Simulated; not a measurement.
Wires are cut from relaxed bulk TaC (Fm-3m, 11.20 Å³/atom, gap on the mesh 0.00 eV); atoms and period are relaxed, and energies count from that bulk.

These are results of DFT PBE, scalar-relativistic, plane waves, PAW, not measurements.

Settings: cutoff 420 eV, Γ-centred mesh 1×1×7 on the computed 8-atom cell, Gaussian smearing of 0.05 eV; no spin polarisation.

Start ([111] wire, 8 host atoms a period):

```
CELL_PARAMETERS angstrom
10.80000 0.00000 0.00000
0.00000 12.50000 0.00000
0.00000 0.00000 7.75128
ATOMIC_POSITIONS crystal
Ta 0.58458 0.50000 0.00000
C 0.41542 0.50000 0.83333
Ta 0.41542 0.50000 0.33333
C 0.58458 0.50000 0.50000
Ta 0.50000 0.62658 0.66667
C 0.50000 0.37342 0.16667
Ta 0.50000 0.37342 0.66667
C 0.50000 0.62658 0.16667
```

Q: Give the relaxed structure and its energy.

A: The free energy falls by 756 meV/atom.

| Property | Result |
| --- | --- |
| excess energy (eV per host atom) | 2.633 |
| line energy (eV/Å) | 2.738 |
| period (Å) | 7.692 |
| gap on the mesh (eV) | 0.12 |

Relaxed structure:
```xyz
8
Lattice="10.8000 0.0000 0.0000 0.0000 12.5000 0.0000 0.0000 0.0000 7.6919" Properties=species:S:1:pos:R:3 pbc="T T T"
Ta    5.9905    6.2500    0.0002
C     4.5102    6.2500    6.1408
Ta    4.8095    6.2500    2.5637
C     6.2898    6.2500    4.1150
Ta    5.4000    7.6542    5.1279
C     5.4000    4.8998    1.2820
Ta    5.4000    4.8458    5.1279
C     5.4000    7.6002    1.2820
```

Spin-orbit coupling is left out, which matters for the bands of heavy elements. An odd mesh misses points on the zone edge, so a gap read on it can be too wide.

Gaps under about 0.2 eV rest on few k points and may close between them. Each run keeps its start's symmetry and one magnetic start, so lower states can exist.

It took 38 s on 4 threads of Arm Neoverse V2, on a shared host, peak memory 1.3 GiB.